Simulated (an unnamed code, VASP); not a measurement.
## Cross-check of SiC (Moissanite 3C) between VASP and the unnamed code

Wanted: the spread between two codes on one cell, functional and k mesh.

Method: plane waves, with VASP 6.6.1 beside it; G0W0 gap at PBE and single point at PBE-EpsX with an exact-exchange share of 0.5, in the unnamed code.

### 1. The structure

The structure is cubic, space group F-43m (No. 216). The conventional cell has a = 4.358 Å, b = 4.358 Å, c = 4.358 Å, α = 90.00°, β = 90.00°, γ = 90.00°. Nearest to Si lie 4 C at 1.89 Å. Nearest to C lie 4 Si at 1.89 Å. Farther neighbours are not listed.

Structure file:

```xyz
2
Lattice="0.0000 2.1790 2.1790 2.1790 0.0000 2.1790 2.1790 2.1790 0.0000" Properties=species:S:1:pos:R:3 pbc="T T T"
Si    0.0000    0.0000    0.0000
C     3.2685    3.2685    3.2685
```

### 2. VASP: G0W0 gap, PBE

Quasiparticle shifts depend on high empty states and on the cores, so they are the hardest test of two PAW sets.

Lines of VASP's logs that name or quote its potential files are left out.

The run reads the wave functions of an earlier VASP run, which isn't shown here.

INCAR reads:

```
SYSTEM = SiC
PREC = Accurate
ENCUT = 440
ISMEAR = 0
SIGMA = 0.01
LREAL = .FALSE.
GGA = PE
NBANDS = 64
ALGO = EVGW0
NELMGW = 1
ENCUTGW = 120
NOMEGA = 64
PRECFOCK = Fast
NBANDSGW = 16
LWAVE = .FALSE.
LCHARG = .FALSE.
```

POSCAR reads:

```
SiC
1.0
    0.0000000000      2.1790000000      2.1790000000
    2.1790000000      0.0000000000      2.1790000000
    2.1790000000      2.1790000000      0.0000000000
Si C
1 1
Direct
    0.0000000000      0.0000000000      0.0000000000
    0.7500000000      0.7500000000      0.7500000000
```

KPOINTS reads:

```
Automatic mesh
0
Gamma
6 6 6
0 0 0
```

PAW data sets: Si_GW and C_GW (PBE family, release 64).

Started as:

```sh
mpirun -np 8 vasp_std
```

Numbers of over 12 decimals in the logs are rounded to 6 here.

What it wrote:

```text
[banner, memory and clock lines left out]
running    8 mpi-ranks, on    1 nodes
 distrk:  each k-point on    8 cores,    1 groups
 distr:  one band on    1 cores,    8 groups

 POSCAR found type information on POSCAR SiC
 POSCAR found :  2 types and       2 ions
|                                                                             |
|           W    W    AA    RRRRR   N    N  II  N    N   GGGG   !!!           |
|           W    W   A  A   R    R  NN   N  II  NN   N  G    G  !!!           |
|           W    W  A    A  R    R  N N  N  II  N N  N  G       !!!           |
|           W WW W  AAAAAA  RRRRR   N  N N  II  N  N N  G  GGG   !            |
|           WW  WW  A    A  R   R   N   NN  II  N   NN  G    G                |
|           W    W  A    A  R    R  N    N  II  N    N   GGGG   !!!           |
|                                                                             |
|     For optimal performance we recommend to set                             |
|       NCORE = 2 up to number-of-cores-per-socket                            |
|     NCORE specifies how many cores store one orbital (NPAR=cpu/NCORE).      |
|     This setting can greatly improve the performance of VASP for DFT.       |
|     The default, NCORE=1 might be grossly inefficient on modern             |
|     multi-core architectures or massively parallel machines. Do your        |
|     Unfortunately you need to use the default for GW and RPA                |
|     calculations (for HF NCORE is supported but not extensively tested      |
|     yet).                                                                   |
|                                                                             |

|                                                                             |
|           W    W    AA    RRRRR   N    N  II  N    N   GGGG   !!!           |
|           W    W   A  A   R    R  NN   N  II  NN   N  G    G  !!!           |
|           W    W  A    A  R    R  N N  N  II  N N  N  G       !!!           |
|           W WW W  AAAAAA  RRRRR   N  N N  II  N  N N  G  GGG   !            |
|           WW  WW  A    A  R   R   N   NN  II  N   NN  G    G                |
|           W    W  A    A  R    R  N    N  II  N    N   GGGG   !!!           |
|                                                                             |
|     The default for ENCUTGWSOFT is different in this version of VASP.       |
|     please manually set ENCUTGWSOFT =120 in the INCAR file.                 |
|                                                                             |

 LDA part: xc-table for (Slater+PW92), standard interpolation
 found WAVECAR, reading the header
 POSCAR, INCAR and KPOINTS ok, starting setup
 FFT: planning ... GRIDC
 FFT: planning ... GRID_SOFT
 FFT: planning ... GRID
 reading WAVECAR
 the WAVECAR file was read successfully
 initial charge from wavefunction

 The Fermi energy was updated, please check that it is located mid-gap
 values below the HOMO (VB) or above the LUMO (CB) will cause erroneous energies
 E-fermi :   8.4549

 calculate exact exchange contribution
 the WAVEDER file was read successfully
energies w=
    0.000    0.000    0.608    0.000    1.214    0.000    1.818    0.000
    2.417    0.000    3.012    0.000    3.600    0.000    4.182    0.000
    4.757    0.000    5.323    0.000    5.882    0.000    6.433    0.000
    6.977    0.000    7.513    0.000    8.043    0.000    8.566    0.000
    9.084    0.000    9.597    0.000   10.107    0.000   10.613    0.000
   11.118    0.000   11.622    0.000   12.126    0.000   12.632    0.000
   13.140    0.000   13.652    0.000   14.170    0.000   14.695    0.000
   15.228    0.000   15.772    0.000   16.327    0.000   16.898    0.000
   17.484    0.000   18.089    0.000   18.717    0.000   19.369    0.000
   20.049    0.000   20.762    0.000   21.512    0.000   22.304    0.000
   23.145    0.000   24.040    0.000   24.999    0.000   26.031    0.000
   27.148    0.000   28.363    0.000   29.694    0.000   31.161    0.000
   32.789    0.000   34.610    0.000   36.664    0.000   39.003    0.000
   41.692    0.000   44.822    0.000   48.512    0.000   52.930    0.000
   58.316    0.000   65.027    0.000   73.613    0.000   84.980    0.000
  100.719    0.000  123.914    0.000  161.425    0.000  232.230    0.000
 responsefunction array rank=      72
 LDA part: xc-table for (Slater+PW92), standard interpolation

 allocating   8 responsefunctions rank=    72
 shmem allocating  64 responsefunctions rank=    72
 response function shared by NCSHMEM nodes    1
 Doing            8  frequencies on each core in blocks of           64
NQ=   1    0.0000    0.0000    0.0000,
|.........|.........|.........|.........|.........|.........|.........|.........
 performed        136000 updates of chi_q(r,r)
 total number of BLAS operations          3.80 Gflops
NQ=   2    0.1667    0.0000    0.0000,
|.........|.........|.........|.........|.........|.........|.........|.........
 performed        411000 updates of chi_q(r,r)
 total number of BLAS operations         12.28 Gflops
NQ=   3    0.3333    0.0000    0.0000,
|.........|.........|.........|.........|.........|.........|.........|.........
 performed        686000 updates of chi_q(r,r)
 total number of BLAS operations         21.31 Gflops
NQ=   4    0.5000    0.0000    0.0000,
|.........|.........|.........|.........|.........|.........|.........|.........
 performed        912000 updates of chi_q(r,r)
 total number of BLAS operations         30.19 Gflops
NQ=   5    0.1667    0.1667    0.0000,
|.........|.........|.........|.........|.........|.........|.........|.........
 performed       1187000 updates of chi_q(r,r)
 total number of BLAS operations         38.13 Gflops
NQ=   6    0.3333    0.1667    0.0000,
|.........|.........|.........|.........|.........|.........|.........|.........
 performed       1638000 updates of chi_q(r,r)
 total number of BLAS operations         52.48 Gflops
NQ=   7    0.5000    0.1667    0.0000,
|.........|.........|.........|.........|.........|.........|.........|.........
 performed       2089000 updates of chi_q(r,r)
 total number of BLAS operations         65.93 Gflops
NQ=   8   -0.3333    0.1667    0.0000,
|.........|.........|.........|.........|.........|.........|.........|.........
 performed       2540000 updates of chi_q(r,r)
 total number of BLAS operations         79.38 Gflops
NQ=   9   -0.1667    0.1667    0.0000,
|.........|.........|.........|.........|.........|.........|.........|.........
 performed       2926000 updates of chi_q(r,r)
 total number of BLAS operations         90.88 Gflops
NQ=  10    0.3333    0.3333    0.0000,
|.........|.........|.........|.........|.........|.........|.........|.........
 performed       3201000 updates of chi_q(r,r)
 total number of BLAS operations         98.82 Gflops
NQ=  11    0.5000    0.3333    0.0000,
|.........|.........|.........|.........|.........|.........|.........|.........
 performed       3652000 updates of chi_q(r,r)
 total number of BLAS operations        112.27 Gflops
NQ=  12   -0.3333    0.3333    0.0000,
|.........|.........|.........|.........|.........|.........|.........|.........
 performed       4038000 updates of chi_q(r,r)
 total number of BLAS operations        124.54 Gflops
NQ=  13    0.5000    0.5000    0.0000,
|.........|.........|.........|.........|.........|.........|.........|.........
 performed       4235000 updates of chi_q(r,r)
 total number of BLAS operations        131.02 Gflops
NQ=  14    0.5000    0.3333    0.1667,
|.........|.........|.........|.........|.........|.........|.........|.........
 performed       4748000 updates of chi_q(r,r)
 total number of BLAS operations        146.81 Gflops
NQ=  15   -0.3333    0.3333    0.1667,
|.........|.........|.........|.........|.........|.........|.........|.........
 performed       5228000 updates of chi_q(r,r)
 total number of BLAS operations        161.58 Gflops
NQ=  16   -0.3333    0.5000    0.1667,
|.........|.........|.........|.........|.........|.........|.........|.........
 performed       5616000 updates of chi_q(r,r)
 total number of BLAS operations        173.53 Gflops
 resolving degeneracies of screened two electron integrals

 calculate QP shifts <psi_nk| G(iteration)W_0 |psi_nk>: iteration 1
 entering main loop
```

Parts of OUTCAR (step 2):

```text
ion  position               nearest neighbor table
   1  0.000  0.000  0.000-   2 1.89   2 1.89   2 1.89   2 1.89
   2  0.750  0.750  0.750-   1 1.89   1 1.89   1 1.89   1 1.89

  LATTYP: Found a face centered cubic cell.
 ALAT       =     4.3580000000

 Subroutine GETGRP returns: Found 24 space group operations
 (whereof 24 operations were pure point group operations)

The static configuration has the point symmetry T_d .

 Found     16 irreducible k-points:

   k-points           NKPTS =     16   k-points in BZ     NKDIM =    216   number of bands    NBANDS=     64

   dimension x,y,z NGX =    24 NGY =   24 NGZ =   24
   dimension x,y,z NGXF=    48 NGYF=   48 NGZF=   48

   ENCUT  =  440.0 eV  32.34 Ry    5.69 a.u.   5.27  5.27  5.27*2*pi/ulx,y,z

   NELECT =       8.0000    total number of electrons

  energy-cutoff  :      440.00
  volume of cell :       20.69
      direct lattice vectors                 reciprocal lattice vectors
     0.000000000  2.179000000  2.179000000    -0.229463056  0.229463056  0.229463056
     2.179000000  0.000000000  2.179000000     0.229463056 -0.229463056  0.229463056
     2.179000000  2.179000000  0.000000000     0.229463056  0.229463056 -0.229463056

 k-points in reciprocal lattice and weights: Automatic mesh
   0.00000000  0.00000000  0.00000000       0.005
   0.16666667  0.00000000  0.00000000       0.037
   0.33333333  0.00000000  0.00000000       0.037
   0.50000000  0.00000000  0.00000000       0.019
   0.16666667  0.16666667  0.00000000       0.028
   0.33333333  0.16666667  0.00000000       0.111
   0.50000000  0.16666667  0.00000000       0.111
  -0.33333333  0.16666667  0.00000000       0.111
  -0.16666667  0.16666667  0.00000000       0.056
[...]
-0.33333333  0.33333333  0.16666667       0.111
  -0.33333333  0.50000000  0.16666667       0.056

 E-fermi :   8.4549

 QP shifts <psi_nk| G(iteration)W_0 |psi_nk>: iteration 1
 for sc-GW calculations column KS-energies equals QP-energies in previous step
 and V_xc(KS)=  KS-energies - (<T + V_ion + V_H > + <T+V_H+V_ion>^1  + <V_x>^1)
 k-point   1 :       0.0000    0.0000    0.0000
  band No.  KS-energies  QP-energies   sigma(KS)   V_xc(KS)     V^pw_x(r,r')   Z            occupation Imag(sigma)
      1      -7.6332      -8.5929     -14.0731     -12.7369     -21.6946       0.7182       2.0000       1.3509
      2       7.7821       7.3325     -15.3775     -14.8072     -17.4280       0.7884       2.0000       0.0484
      3       7.7821       7.3325     -15.3775     -14.8072     -17.4280       0.7884       2.0000       0.0484
      4       7.7821       7.3325     -15.3775     -14.8072     -17.4280       0.7884       2.0000       0.0484
      5      14.0031      14.6344     -12.3707     -13.1804      -7.3947       0.7795       0.0000      -0.0879
      6      15.0768      15.7149     -10.7357     -11.5406      -5.7574       0.7928       0.0000      -0.0857
      7      15.0768      15.7149     -10.7357     -11.5406      -5.7574       0.7928       0.0000      -0.0857
      8      15.0768      15.7149     -10.7357     -11.5406      -5.7574       0.7928       0.0000      -0.0857
    ...

 k-point   2 :       0.1667    0.0000    0.0000
  band No.  KS-energies  QP-energies   sigma(KS)   V_xc(KS)     V^pw_x(r,r')   Z            occupation Imag(sigma)
      1      -7.0942      -8.0403     -14.1250     -12.8136     -21.5907       0.7215       2.0000       1.2659
      2       5.4040       4.7635     -14.7062     -13.8775     -17.3397       0.7729       2.0000       0.0653
      3       7.4498       6.9677     -15.2498     -14.6385     -17.3635       0.7887       2.0000       0.0492
      4       7.4498       6.9677     -15.2498     -14.6385     -17.3635       0.7887       2.0000       0.0492
      5      14.1122      14.7156     -11.4670     -12.2309      -6.5889       0.7900       0.0000      -0.0833
      6      15.5951      16.2581     -10.8331     -11.6745      -5.6876       0.7879       0.0000      -0.0961
      7      15.5951      16.2581     -10.8331     -11.6745      -5.6876       0.7879       0.0000      -0.0961
      8      16.1248      16.8866     -12.1114     -13.0966      -6.7668       0.7733       0.0000      -0.1174
    ...

 k-point   3 :       0.3333    0.0000    0.0000
  band No.  KS-energies  QP-energies   sigma(KS)   V_xc(KS)     V^pw_x(r,r')   Z            occupation Imag(sigma)
      1      -5.5678      -6.4674     -14.3481     -13.1152     -21.3955       0.7296       2.0000       1.0448
      2       1.5981       0.7971     -14.0006     -12.9191     -17.9684       0.7407       2.0000       0.1865
      3       6.9355       6.4048     -15.1433     -14.4673     -17.3975       0.7849       2.0000       0.0518
      4       6.9355       6.4048     -15.1433     -14.4673     -17.3975       0.7849       2.0000       0.0518
      5      13.4538      14.0451     -11.4039     -12.1465      -6.7076       0.7962       0.0000      -0.0750
      6      15.4139      16.0279     -10.5201     -11.2949      -5.4190       0.7924       0.0000      -0.0956
      7      15.4139      16.0279     -10.5201     -11.2949      -5.4190       0.7924       0.0000      -0.0956
      8      17.6934      18.3934     -11.7354     -12.6579      -5.6982       0.7588       0.0000      -0.1982
    ...

 k-point   4 :       0.5000    0.0000    0.0000
  band No.  KS-energies  QP-energies   sigma(KS)   V_xc(KS)     V^pw_x(r,r')   Z            occupation Imag(sigma)
      1      -4.0672      -4.8973     -14.9267     -13.7894     -21.6904       0.7299       2.0000       0.8609
      2      -0.7646      -1.6430     -13.2440     -12.0504     -17.9036       0.7358       2.0000       0.3508
      3       6.7261       6.1766     -15.1265     -14.4254     -17.4461       0.7838       2.0000       0.0530
      4       6.7261       6.1766     -15.1265     -14.4254     -17.4461       0.7838       2.0000       0.0530
      5      13.2009      13.7932     -11.4648     -12.2078      -6.8305       0.7971       0.0000      -0.0724
      6      14.9976      15.5779     -10.3558     -11.0849      -5.3641       0.7959       0.0000      -0.0894
      7      14.9976      15.5779     -10.3558     -11.0849      -5.3641       0.7959       0.0000      -0.0894
      8      17.8292      18.4001     -11.0693     -11.8231      -4.9350       0.7573       0.0000      -0.2145
    ...

[... 4 further parts left out ...]
```

(Continued in part 2 of 2.)

[Lines on the potential files, build, host, timing and source positions are cut from VASP's logs without a mark.]

[Logs are printed without paths, hosts, clocks, repeated set-up lines and the standing remarks that a program may print on its own settings, such as how far it seeks lower states.]

[Hosts, paths, dates, database ids (printed as entryN), source tags and the programs' standing remarks are cut or masked in the printed files.]
